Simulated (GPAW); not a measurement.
The system is ScS.

```
CELL_PARAMETERS angstrom
0.00000 2.58300 2.58300
2.58300 0.00000 2.58300
2.58300 2.58300 0.00000
ATOMIC_POSITIONS crystal
Sc 0.50000 0.50000 0.50000
S 0.00000 0.00000 0.00000
```

| Property | Result |
| --- | --- |
| Program | GPAW 26.7.0 |
| Task | relaxation of cell and atoms |
| Functional | revPBE |
| Potentials or basis | the program's PAW data sets (release 1.2.1) made for this functional |
| Cutoff | 600 eV |
| Basis | pw |
| k mesh | 9 × 9 × 9 |
| Occupations | fermi-dirac, width 0.05 eV |
| Spin | no spin polarisation |

At the start: pressure 5.0 GPa; volume 17.23 Å³/atom.

Q: How do energy, volume and symmetry change on relaxing?

A: Over 3 steps the energy falls by 12.9 meV/atom and the volume is 18.05 Å³/atom (+4.7 %); space group Fm-3m (No. 225, to 0.05 Å).

The path:
| step | energy change (eV) | largest force (eV/Å) | pressure (GPa) | volume (Å³) |
| --- | --- | --- | --- | --- |
| 1 | 0.0000 | 0.0000 | 5.04 | 34.47 |
| 2 | -0.0110 | 0.0000 | 3.72 | 34.87 |
| 3 | -0.0258 | 0.0000 | 0.19 | 36.09 |

Final structure:
```
CELL_PARAMETERS angstrom
0.00000 2.62294 2.62294
2.62294 0.00000 2.62294
2.62294 2.62294 0.00000
ATOMIC_POSITIONS crystal
Sc 0.50000 0.50000 0.50000
S 0.00000 0.00000 0.00000
```

Caveat: the real-space grid changes only in steps as the cell moves.

Run time: the revPBE cell relaxation behind this (2 atoms in its input) took 51 s of wall time on one thread of Arm Neoverse V1. The host was shared, so the time is rough.
